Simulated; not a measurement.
# LiRhO$_{2}$: input and output

Input file of the program:

```yaml
crystal:
  lattice:
    - [1.50548826, 0.86919514, 4.75242763]
    - [-1.50548826, 0.86919514, 4.75242763]
    - [0.0, -1.73839028, 4.75242763]
  atoms:
    - { symbol: Rh, position: [0.0, 0.0, 0.0] }
    - { symbol: Li, position: [0.5, 0.5, 0.5] }
    - { symbol: O, position: [0.25, 0.25, 0.25] }
    - { symbol: O, position: [0.75, 0.75, 0.75] }
  symmetry: { tolerance: 0.0003 }
kpoints:
  mp_grid: { grid: [10, 10, 10], shift: [0, 0, 0] }
  band_path:
    path:
      - [0.0, 0.0, 0.0]
      - [0.5, 0.5, 0.5]
      - [0.81103298, 0.18896702, 0.5]
      - [0.5, -0.18896702, 0.18896702]
      - [0.5, 0.0, 0.0]
      - [0.0, 0.0, 0.0]
      - [0.34448351, -0.34448351, 0.0]
      - [0.65551649, 0.0, 0.34448351]
      - [0.5, 0.0, 0.5]
      - [0.0, 0.0, 0.0]
    npoints: 6
magnetization:
  spin_polarized: false
scf:
  occupations: { method: gaussian, width: 0.0327 }
  lower_state_search: "off"
  max_iter: 200
hamiltonian:
  pseudopotentials: { kind: paw }
  xc: r2scan
basis:
  ecutwfc: 500
  fft_grid_basis: typed
output:
  forces: true
  stress: true
  eigenvalues: true
  bader: true
  populations: true
  elf: true
  write_potential: true
  volumetric_format: npy
  dos:
    e_range: [-12, 8]
    de: 0.05
    projected: { site_lists: { Li: [Li], O: [O], Rh: [Rh] } }
checkpoint:
  read: saved_state
```

The run starts from an earlier solution of this cell. 

Excerpt of what it printed:

```
Warning: crystal.lattice misses the space group found at crystal.symmetry.tolerance 3.0e-4 in a digit that the deck types, which is why this is a warning: making the lattice exact moves one of its numbers by a whole unit of that number's last typed decimal, or more. The operation that it misses by the most changes a squared length by the fraction 2.17e-6.
Pseudopotentials: kind: paw
Pseudopotential: Rh, paw, valence charge 17, recommended cutoff 500 eV (meta_gga), Rh.paw
Pseudopotential: Li, paw, valence charge 3, recommended cutoff 500 eV (meta_gga), Li.paw
Pseudopotential: O, paw, valence charge 6, recommended cutoff 500 eV (meta_gga), O.paw
Functional definition: r2SCAN
  exchange = r2scan_x(k0 = k0, k1 = k1, a1 = a1)
  correlation = r2scan_c
Crystal: 4 atoms, lattice volume = 37.313 Å³
Basis set: ecut = 500 eV, 965 PW (Γ), exchange–correlation on 160×160×160 points (64 copies of the dense FFT grid, shifted against one another)
Bands: 20, of which v1, the nominal top of the filled ones, is band 16 counted from 1 (15 counted from 0)
Symmetry: 12 space group operations
Space group: R-3m (ITA 166), of the structure as read, at distance tolerance 1.0e-3 Å
k-points: 116 of 1000
Initial density: read from a saved state, or passed on in memory by an earlier SCF of this step, an earlier step, the calling program or the single point that the run made first
Functional: x = r2scan, c = r2scan; τ floored in thin density (d = 2e-4 eV/Å³)
Free energy (F): -7757.9437 eV
Harris-Foulkes:  -7757.9437 eV  (|F-HF|=2.25e-8)
Internal energy: -7757.9437 eV  (E = F + TS)
E sigma→0 (E₀):  -7757.9437 eV
Fermi energy:    12.3169 eV
--- Per-component energies (eV) ---
  E_band       = -313.0684
  E_kinetic    = 945.0316
  E_local      = -3010.6748  (includes V_loc(G=0)·N_el)
  E_nonlocal   = 419.0824
  E_hartree    = 1100.3950
  E_xc         = -373.1689
  E_vxc        = -537.8783  (∫ρ·V_xc dr)
  E_paw        = -3946.1069  (= ΣΔE_a)
  E_vpaw       = -364.3523  (= ΣTr[D̂ρ^β])
  E_aug_tail   = 0.0022  (compensation charges beyond the density's cutoff)
  E_vtau       = 34.9333  (kinetic-family band-sum trace: ∫τ·v_τ [+ j·A + Jᵃ·Aᵃ] dr)
  E_ewald      = -2892.0705
  E_core_change = -0.4338  (= ΣΔE_core)
  E_smearing   =  0.0000  (= −TS)
--- Forces (eV/Å), atoms counted from 1 ---
  atom   1  Rh     0.0000     0.0000     0.0000
  atom   2  Li     0.0000     0.0000     0.0000
  atom   3  O      0.0000     0.0000     1.3906
  atom   4  O      0.0000     0.0000    -1.3906
--- Stress (GPa, compression-positive) ---
       -4.6811       0.0000       0.0000
        0.0000      -4.6811       0.0000
        0.0000       0.0000      -8.4854
  P = ⅓ Tr σ = -5.9492 GPa (-59.492 kbar)
--- Löwdin populations: 4 sites ---
  site symbol       q [e]
     0     Rh     15.9780
     1     Li      2.2535
     2      O      6.8167
     3      O      6.8167
  spilling = 0.0042 (of n_electrons = 32.0000)
```

Origin: a database entry at a rescaled volume.

The run behind this (4 atoms in its input) took 33 s on one thread (processor not recorded). The program was a development build.
